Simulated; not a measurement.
A plane-wave DFT run (scalar-relativistic PAW potentials unless the input names others): input and command.

```yaml
crystal:
  lattice:
    - [-1.560678882, 1.560678882, 4.2115520738]
    - [1.560678882, -1.560678882, 4.2115520738]
    - [1.560678882, 1.560678882, -4.2115520738]
  atoms:
    - { symbol: Al, position: [0.6466103694, 0.6466103694, 0.0] }
    - { symbol: Al, position: [0.3284582044, 0.3284582044, 0.0] }
    - { symbol: Ru, position: [0.0066556667, 0.0066556667, 0.0] }
basis:
  ecutwfc: 420
kpoints:
  mp_grid: { grid: [22, 22, 22] }
hamiltonian:
  xc: pbesol
scf:
  occupations: { method: gaussian, width: 1.0 }
  max_iter: 100
output:
  forces: true
  eigenvalues: true
  stress: true
```

```bash
dft run input.yaml --threads 2 --pin off --max-ram 5120MiB --backend cpu --events-out ev --progress --plain --runs-dir out
```

Abridged log:
```
Basis set: ecut = 420 eV, 795 PW (Γ), FFT grids on a1+a3, a2+a3, a3, exchange–correlation on 48×48×64 points (8 copies of the dense FFT grid, shifted against one another)
Bands: 16, of which v1, the nominal top of the filled ones, is band 11 counted from 1 (10 counted from 0)
Symmetry: 8 space group operations
k-points: 834 of 10648 (time reversal used)
SCF iter   1: F=—  HF=-6867.652314 eV  |F-HF|=—  |Δ(HF+E_count)|=         —  Δρ=6.74e-3  dr2=4.73e-3  ethr=1.77e-3  ⟨swp⟩=4.9  Hψ=67772  notcnv=0
SCF iter   2: F=—  HF=-6867.651561 eV  |F-HF|=—  |Δ(HF+E_count)|=   7.53e-4  Δρ=3.48e-3  dr2=1.46e-3  ethr=2.15e-5  ⟨swp⟩=1.6  Hψ=21279  notcnv=0
SCF iter   3: F=—  HF=-6867.651203 eV  |F-HF|=—  |Δ(HF+E_count)|=   3.58e-4  Δρ=2.84e-4  dr2=5.49e-5  ethr=6.65e-6  ⟨swp⟩=2.0  Hψ=21960  notcnv=0
SCF iter   4: F=—  HF=-6867.651201 eV  |F-HF|=—  |Δ(HF+E_count)|=   1.69e-6  Δρ=7.09e-5  dr2=9.56e-7  ethr=2.50e-7  ⟨swp⟩=1.5  Hψ=15990  notcnv=0
SCF iter   5: F=—  HF=-6867.651201 eV  |F-HF|=—  |Δ(HF+E_count)|=   4.72e-9  Δρ=1.89e-5  dr2=1.08e-7  ethr=4.34e-9  ⟨swp⟩=2.4  Hψ=22381  notcnv=0
SCF iter   6: F=-6867.651201 eV  HF=-6867.651201 eV  |F-HF|=1.40e-9  |Δ(HF+E_count)|=   2.45e-8  Δρ=3.08e-6  dr2=2.43e-9  ethr=4.55e-10  ⟨swp⟩=4.2  Hψ=42737  notcnv=0
SCF 1 converged in 6 iterations: F = -6867.651201 eV  dr2 = 2.43e-9
SCF converged after 6 iterations
Free energy (F): -6867.651201 eV
Harris-Foulkes:  -6867.651201 eV  (|F-HF|=1.40e-9)
Internal energy: -6867.174952 eV  (E = F + TS)
E sigma→0 (E₀):  -6867.413077 eV
Entropy (-TS):   -0.476249 eV (-158.750 meV/atom)
Fermi energy:    13.979229 eV
--- Forces (eV/Å), atoms counted from 1 ---
  atom   1  Al     0.00000000     0.00000000     0.53092771
  atom   2  Al     0.00000000     0.00000000     0.74328530
  atom   3  Ru     0.00000000     0.00000000    -1.27420301
--- Stress (GPa, compression-positive) ---
        3.812709       0.000000       0.000000
        0.000000       3.812709       0.000000
        0.000000       0.000000       1.305057
  P = ⅓ Tr σ = 2.9768 GPa (29.768 kbar)
```

**Question.** What is wrong with this input?

**Answer.** The fault is a smearing of electronvolts (scf.occupations: {"method": "gaussian", "width": 0.15} → {"method": "gaussian", "width": 1.0}, the first being the value of the sound run). Setting it back cures it. The run converged all the same, with an energy at zero smearing 17.50 meV/atom above the reference's, pressure 2.98 GPa, largest force 1.274 eV/Å, no gap on the mesh, so convergence alone doesn't show that an input is right. A reference run from the same start on usual settings converged with pressure 1.56 GPa, largest force 1.335 eV/Å, no gap on the mesh.

It took 13 s on 2 threads of Intel(R) Xeon(R) Platinum 8488C (Sapphire Rapids), with other jobs on the host, peak memory 0.88 GiB.